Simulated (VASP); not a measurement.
# HfH2 (I4/mmm) in VASP: further runs

The runs below take HfH2 through single point, with PBE.

Everything below comes from runs of VASP 6.6.1. Logs are shortened: lines on timing, memory, paths and dates and some standing lists are left out, and cuts for length are marked.

**1. The structure**

The structure is tetragonal, space group I4/mmm (No. 139). The conventional cell has a = 3.478 Å, b = 3.478 Å, c = 4.361 Å, α = 90.00°, β = 90.00°, γ = 90.00°. Hf (site symmetry 4/mmm) has 8 H at 2.05 Å as nearest neighbours. H (site symmetry -4m2) has 4 Hf at 2.05 Å and 2 H at 2.18 Å as nearest neighbours.

**2. Single point, PBE**

INCAR

```
SYSTEM = HfH2
PREC = Accurate
ENCUT = 520
EDIFF = 1E-6
ISMEAR = 0
SIGMA = 0.05
LREAL = .False.
LASPH = .True.
NELM = 100
ALGO = Normal
ISIF = 2
LWAVE = .False.
LCHARG = .False.
GGA = PE
```

KPOINTS

```
Automatic mesh
0
Gamma
  11 11 11
  0 0 0
```

POSCAR

```
HfH2
3.2868
   -0.529086041134      0.529086041134      0.663411220640
    0.529086041134     -0.529086041134      0.663411220640
    0.529086041134      0.529086041134     -0.663411220640
Hf H
1 2
Direct
    0.0000000000      0.0000000000      0.0000000000
    0.2500000000      0.7500000000      0.5000000000
    0.7500000000      0.2500000000      0.5000000000
```

Potentials or basis: VASP PAW PBE potentials, release 64 (Hf_pv, H).

On the command line:

```
$ cat potpaw_PBE.64/Hf_pv/POTCAR potpaw_PBE.64/H/POTCAR > POTCAR
$ mpirun -np 1 vasp_std > vasp.out
```

OUTCAR:

```text
SYSTEM = HfH2
   PREC = Accurate
   ENCUT = 520
   EDIFF = 1E-6
   ISMEAR = 0
   LREAL = .False.
   LASPH = .True.
   NELM = 100
   ISIF = 2
   GGA = PE

 ion  position               nearest neighbor table
   1  0.000  0.000  0.000-   3 2.05   2 2.05   2 2.05   3 2.05   2 2.05   3 2.05   3 2.05   2 2.05

   2  0.250  0.750  0.500-   1 2.05   1 2.05   1 2.05   1 2.05
   3  0.750  0.250  0.500-   1 2.05   1 2.05   1 2.05   1 2.05

  LATTYP: Found a body centered tetragonal cell.
 ALAT       =     3.4780000000
 C/A-ratio  =     1.2538815411

  Lattice vectors:

 A1 = (  -1.7390000000,   1.7390000000,   2.1805000000)
 A2 = (   1.7390000000,  -1.7390000000,   2.1805000000)
 A3 = (   1.7390000000,   1.7390000000,  -2.1805000000)

Analysis of symmetry for initial positions (statically):
=====================================================================
 Subroutine PRICEL returns:
 Original cell was already a primitive cell.

 Routine SETGRP: Setting up the symmetry group for a
 body centered tetragonal supercell.

 Subroutine GETGRP returns: Found 16 space group operations
 (whereof 16 operations were pure point group operations)
 out of a pool of 16 trial point group operations.

The static configuration has the point symmetry D_4h.

Analysis of symmetry for dynamics (positions and initial velocities):
=====================================================================
 Subroutine PRICEL returns:
 Original cell was already a primitive cell.

 Routine SETGRP: Setting up the symmetry group for a
 body centered tetragonal supercell.

 Subroutine GETGRP returns: Found 16 space group operations
 (whereof 16 operations were pure point group operations)
 out of a pool of 16 trial point group operations.

The dynamic configuration has the point symmetry D_4h.

 Subroutine INISYM returns: Found 16 space group operations
 (whereof 16 operations are pure point group operations),
 and found     1 'primitive' translations

----------------------------------------------------------------------------------------

                                     Primitive cell

  volume of cell :      26.3764

  direct lattice vectors                    reciprocal lattice vectors
    -1.739000000  1.739000000  2.180500000     0.000000000  0.287521564  0.229305205
     1.739000000 -1.739000000  2.180500000     0.287521564  0.000000000  0.229305205
     1.739000000  1.739000000 -2.180500000     0.287521564  0.287521564  0.000000000

  length of vectors
     3.286764709  3.286764709  3.286764709     0.367762868  0.367762868  0.406616895

  position of ions in fractional coordinates (direct lattice)
     0.000000000  0.000000000  0.000000000
     0.250000000  0.750000000  0.500000000
     0.750000000  0.250000000  0.500000000

  ion indices of the primitive-cell ions
   primitive index   ion index
                 1           1
                 2           2
                 3           3

----------------------------------------------------------------------------------------

 KPOINTS: Automatic mesh

Automatic generation of k-mesh.
 Grid dimensions read from file:
 generate k-points for:   11   11   11

 Generating k-lattice:

  Cartesian coordinates                     Fractional coordinates (reciprocal lattice)
     0.000000000  0.026138324  0.020845928     0.090909091  0.000000000 -0.000000000
     0.026138324  0.000000000  0.020845928     0.000000000  0.090909091 -0.000000000
     0.026138324  0.026138324  0.000000000     0.000000000  0.000000000  0.090909091

  Length of vectors
     0.033432988  0.033432988  0.036965172

  Shift w.r.t. Gamma in fractional coordinates (k-lattice)
     0.000000000  0.000000000  0.000000000

 Subroutine IBZKPT returns following result:
 ===========================================

 Found    126 irreducible k-points:

 Following reciprocal coordinates:
            Coordinates               Weight
  0.000000  0.000000  0.000000      1.000000
  0.090909  0.000000 -0.000000      8.000000
  0.181818  0.000000 -0.000000      8.000000
  0.272727  0.000000 -0.000000      8.000000
  0.363636  0.000000 -0.000000      8.000000
  0.454545  0.000000 -0.000000      8.000000
[... 16 lines left out ...]
 -0.272727  0.181818  0.000000     16.000000
 -0.181818  0.181818  0.000000      4.000000
 [... further k-points ...]
   k-points           NKPTS =    126   k-points in BZ     NKDIM =    126   number of bands    NBANDS=     10
   number of dos      NEDOS =    301   number of ions     NIONS =      3
   total plane-waves  NPLWV =  13824
   dimension x,y,z NGX =    24 NGY =   24 NGZ =   24
   dimension x,y,z NGXF=    48 NGYF=   48 NGZF=   48
   ions per type =               1   2
   NGX,Y,Z   is equivalent  to a cutoff of  12.14, 12.14, 12.14 a.u.
   NGXF,Y,Z  is equivalent  to a cutoff of  24.28, 24.28, 24.28 a.u.
 SYSTEM =  HfH2
   PREC   = accura    normal or accurate (medium, high low for compatibility)
   ISTART =      0    job   : 0-new  1-cont  2-samecut
   ICHARG =      2    charge: 1-file 2-atom 10-const
   ISPIN  =      1    spin polarized calculation?
   LNONCOLLINEAR =      F non collinear calculations
   LSORBIT =      F    spin-orbit coupling
   LASPH  =      T    aspherical Exc in radial PAW
   ENCUT  =  520.0 eV  38.22 Ry    6.18 a.u.   6.11  6.11  6.11*2*pi/ulx,y,z
   NELM   =    100;   NELMIN=  2; NELMDL= -5     # of ELM steps
   EDIFF  = 0.1E-05   stopping-criterion for ELM
   LREAL  =      F    real-space projection
   EDIFFG = 0.1E-04   stopping-criterion for IOM
   NSW    =      0    number of steps for IOM
   IBRION =     -1    ionic relax: 0-MD 1-quasi-New 2-CG
   NFREE  =      0    steps in history (QN), initial steepest desc. (CG)
   ISIF   =      2    stress and relaxation
   ISYM   =      2    0-nonsym 1-usesym 2-fastsym
   POTIM  = 0.5000    time-step for ionic-motion
   TEBEG  =    0.0;   TEEND  =   0.0 temperature during run
   PSTRESS=    0.0 pullay stress
   NELECT =      12.0000    total number of electrons
   NUPDOWN=      -1.0000    fix difference up-down
   EMIN   =  10.00;   EMAX   =-10.00  energy-range for DOS
   EFERMI =   0.00;   METHOD = LEGACY
   ISMEAR =     0;   SIGMA  =   0.05  broadening in eV -4-tet -1-fermi 0-gaus
   EFERMI_NEDOS =   21; number of points for ismear=-14 and -15
   IALGO  =     38    algorithm
   IMIX   =      4    mixing-type and parameters
     AMIX     =   0.40;   BMIX     =  1.00
     AMIX_MAG =   1.60;   BMIX_MAG =  1.00
  volume/ion in A,a.u.               =       8.79        59.33
  Fermi-wavevector in a.u.,A,eV,Ry     =   1.259109  2.379372 21.570088  1.585357
  Thomas-Fermi vector in A             =   2.392686
   LORBIT       =      0    0 simple, 1 ext, 2 COOP (PROOUT), +10 PAW based schemes
   GGA     = PE    functional components
   LHFCALC =     F    Hartree Fock is set to
   AEXX    =    0.0000 exact exchange contribution
   IVDW    =     0    specifies the selected vdW correction
   LEPSILON=     F    determine dielectric tensor
   LRPA    =     F    only Hartree local field effects (RPA)
 non-spin polarized calculation
 Gauss-broadening in eV      SIGMA  =   0.05
  energy-cutoff  :      520.00
  volume of cell :       26.38
 maximum number of plane-waves:       742
   NGX = 13   NGY = 13   NGZ = 13

 number of electron      12.0000000 magnetization

 Free energy of the ion-electron system (eV)
  ---------------------------------------------------
  ext. energy  EPLUGINS =         0.00000000
  ---------------------------------------------------
  free energy    TOTEN  =       -18.14012038 eV

  energy without entropy =      -18.13923440  energy(sigma->0) =      -18.13967739

 E-fermi :   5.4348     XC(G=0): -11.3990

 val. band max:        5.3542336175   @ k =  -0.1818   0.0909   0.0000
 cond. band min:       5.4472723869   @ k =  -0.0909   0.1818   0.0909
 fundamental gap:      0.0930387694
 Fermi energy:         5.4348242669

 k-point     1 :       0.0000    0.0000    0.0000
  band No.  band energies     occupation
      1     -25.6264      2.00000
      2     -25.6264      2.00000
      3     -25.5672      2.00000
      4      -5.9121      2.00000
      5       3.9367      2.00000
      6       4.9319      2.00000
      7       4.9319      2.00000
      8       5.7415      0.00000
      9       7.2399      0.00000
     10       8.5768      0.00000

 k-point     2 :       0.0909    0.0000   -0.0000
  band No.  band energies     occupation
      1     -25.6619      2.00000
      2     -25.6355      2.00000
      3     -25.5814      2.00000
      4      -5.6868      2.00000
      5       2.7244      2.00000
      6       5.0302      2.00000
      7       5.4644      0.40211
      8       6.7953      0.00000
      9       7.1793      0.00000
     10       8.4239      0.00000

 k-point     3 :       0.1818    0.0000   -0.0000
  band No.  band energies     occupation
      1     -25.7788      2.00000
      2     -25.6598      2.00000
      3     -25.5958      2.00000
      4      -5.0626      2.00000
      5       1.3863      2.00000
      6       5.1565      2.00000
      7       5.8362      0.00000
      8       7.2597      0.00000
      9       7.9988      0.00000
     10       8.8747      0.00000
[... 248 lines left out ...]
 k-point    23 :      -0.2727    0.1818    0.0000
  band No.  band energies     occupation
      1     -25.8918      2.00000
      2     -25.6803      2.00000
      3     -25.6550      2.00000
      4      -4.1469      2.00000
      5       0.3646      2.00000
      6       4.8552      2.00000
      7       6.4112      0.00000
      8       6.7155      0.00000
      9       8.7917      0.00000
     10      10.5743      0.00000

 k-point    24 :      -0.1818    0.1818    0.0000
  band No.  band energies     occupation
      1     -25.7980      2.00000
      2     -25.6561      2.00000
      3     -25.6288      2.00000
      4      -4.8216      2.00000
      5       1.0391      2.00000
      6       5.7072      0.00000
      7       5.8748      0.00000
      8       6.2812      0.00000
      9       8.5691      0.00000
     10       9.0512      0.00000

 [... further k-points ...]

------------------------ aborting loop because EDIFF is reached ----------------------------------------

  FORCE on cell =-STRESS in cart. coord.  units (eV):
  Direction    XX          YY          ZZ          XY          YZ          ZX
  --------------------------------------------------------------------------------------
  -------------------------------------------------------------------------------------
  Total       -0.1795611     -0.1795611     -0.2645745     -0.0000000      0.0000000      0.0000000
  in kB      -10.9070601    -10.9070601    -16.0710170     -0.0000000      0.0000000      0.0000000
  external PRESSURE =     -12.6283791 kB  Pullay stress =       0.0000000 kB

 VOLUME and BASIS-vectors are now :
 -----------------------------------------------------------------------------
  energy-cutoff  :      520.00
  volume of cell :       26.38
      direct lattice vectors                 reciprocal lattice vectors
    -1.739000000  1.739000000  2.180500000     0.000000000  0.287521564  0.229305205
     1.739000000 -1.739000000  2.180500000     0.287521564  0.000000000  0.229305205
     1.739000000  1.739000000 -2.180500000     0.287521564  0.287521564  0.000000000

 POSITION                                       TOTAL-FORCE (eV/Angst)
 -----------------------------------------------------------------------------------
      0.00000      0.00000      0.00000         0.000000     -0.000000     -0.000000
      1.73900      0.00000      1.09025        -0.000000      0.000000     -0.000000
      0.00000      1.73900      1.09025         0.000000     -0.000000      0.000000
 -----------------------------------------------------------------------------------
    total drift:                                0.000000      0.000000      0.000000

  FREE ENERGIE OF THE ION-ELECTRON SYSTEM (eV)
  ---------------------------------------------------
  free  energy   TOTEN  =       -18.1401203826 eV

  energy  without entropy=      -18.1392344010  energy(sigma->0) =      -18.13967739
```

Run time: 12 s. Hardware: 1 thread of Intel Xeon 6975P-C (Granite Rapids), shared host; peak memory 0.16 GiB.

Results:

- Free energy: -18.1401 eV
- Pressure: -1.3 GPa
- Band gap on the k mesh: none (metal or under the smearing width)

Stress tensor (GPa, compression positive):
```
-1.09  0.00  0.00
 0.00 -1.09  0.00
 0.00  0.00 -1.61
```

Levels at points of the mesh, in eV from the Fermi level:
```csv
k point,band 2,band 3,band 4,band 5,band 6,band 7,band 8,band 9,band 10
"(0.00, 0.00, 0.00)",-31.06,-31.00,-11.35,-1.50,-0.50,-0.50,0.31,1.81,3.14
```

**3. Single point, PBE**

run.py

```python
from ase.calculators.vasp import Vasp
from ase.dft.bandgap import bandgap
from ase.io import read

atoms = read('HfH2.cif', primitive_cell=True, subtrans_included=False)
calc = Vasp(
    directory='calc',
    xc='pbe',
    pp='PBE',
    setups='recommended',
    prec='Accurate',
    encut=520,
    ediff=1e-07,
    ismear=0,
    sigma=0.05,
    lreal=False,
    lasph=True,
    nelm=100,
    algo='Normal',
    isif=2,
    lwave=False,
    lcharg=False,
    kpts=[11, 11, 11],
    gamma=True,
    nbands=13,
)
atoms.calc = calc

print('energy (eV):', atoms.get_potential_energy())
print('free energy (eV):', atoms.get_potential_energy(force_consistent=True))
print('forces (eV/A):')
print(atoms.get_forces())
print('stress (eV/A^3, Voigt):', atoms.get_stress())
print('Fermi level (eV):', calc.get_fermi_level())
gap, top, bottom = bandgap(calc)
print('band gap (eV):', gap, 'from (spin, k, band)', top, 'to', bottom)
```

HfH2.cif

```cif
data_HfH2
_cell_length_a 3.47800000
_cell_length_b 3.47800000
_cell_length_c 4.36100000
_cell_angle_alpha 90.00000000
_cell_angle_beta 90.00000000
_cell_angle_gamma 90.00000000
_space_group_name_H-M_alt 'I4/mmm'
_space_group_name_Hall '-I 4 2'
_space_group_IT_number 139
loop_
_space_group_symop_operation_xyz
'x,y,z'
'-x,-y,-z'
'-y,x,z'
'y,-x,-z'
'-x,-y,z'
'x,y,-z'
'y,-x,z'
'-y,x,-z'
'x,-y,-z'
'-x,y,z'
'-y,-x,-z'
'y,x,z'
'-x,y,-z'
'x,-y,z'
'y,x,-z'
'-y,-x,z'
'x+1/2,y+1/2,z+1/2'
'-x+1/2,-y+1/2,-z+1/2'
'-y+1/2,x+1/2,z+1/2'
'y+1/2,-x+1/2,-z+1/2'
'-x+1/2,-y+1/2,z+1/2'
'x+1/2,y+1/2,-z+1/2'
'y+1/2,-x+1/2,z+1/2'
'-y+1/2,x+1/2,-z+1/2'
'x+1/2,-y+1/2,-z+1/2'
'-x+1/2,y+1/2,z+1/2'
'-y+1/2,-x+1/2,-z+1/2'
'y+1/2,x+1/2,z+1/2'
'-x+1/2,y+1/2,-z+1/2'
'x+1/2,-y+1/2,z+1/2'
'y+1/2,x+1/2,-z+1/2'
'-y+1/2,-x+1/2,z+1/2'
loop_
_atom_site_label
_atom_site_type_symbol
_atom_site_symmetry_multiplicity
_atom_site_Wyckoff_symbol
_atom_site_fract_x
_atom_site_fract_y
_atom_site_fract_z
_atom_site_occupancy
Hf1 Hf 2 a 0.0000000000 0.0000000000 0.0000000000 1
H1 H 4 d 0.5000000000 0.0000000000 0.2500000000 1
```

Potentials or basis: VASP PAW PBE potentials, release 64 (Hf_pv, H).

On the command line:

```
$ python run.py
```

Run time: 18 s. Hardware: 1 thread of Intel Xeon 6975P-C (Granite Rapids), shared host; peak memory 0.17 GiB.

The run converged. Its results:

* Free energy: -18.1401 eV
* Pressure: -1.3 GPa
* Band gap on the k mesh: none (metal or under the smearing width)

Stress tensor (GPa, compression positive):
```
-1.11  0.00  0.00
 0.00 -1.11  0.00
 0.00  0.00 -1.63
```

Levels at points of the mesh, in eV from the Fermi level:
| k point | band 3 | band 4 | band 5 | band 6 | band 7 | band 8 | band 9 | band 10 |
| --- | --- | --- | --- | --- | --- | --- | --- | --- |
| (0.00, 0.00, 0.00) | -31.00 | -11.35 | -1.50 | -0.50 | -0.50 | 0.31 | 1.81 | 3.14 |

**4. The reference run**

An earlier run on the cell as given: functional PBE; potentials or basis VASP PAW PBE potentials, release 64 (Hf_pv, H); cutoff 520 eV; k mesh 11 × 11 × 11; occupations fermi-dirac, width 0.05 eV; no spin polarisation.

- Pressure: -1.3 GPa
- Band gap on the k mesh: none (metal or under the smearing width)
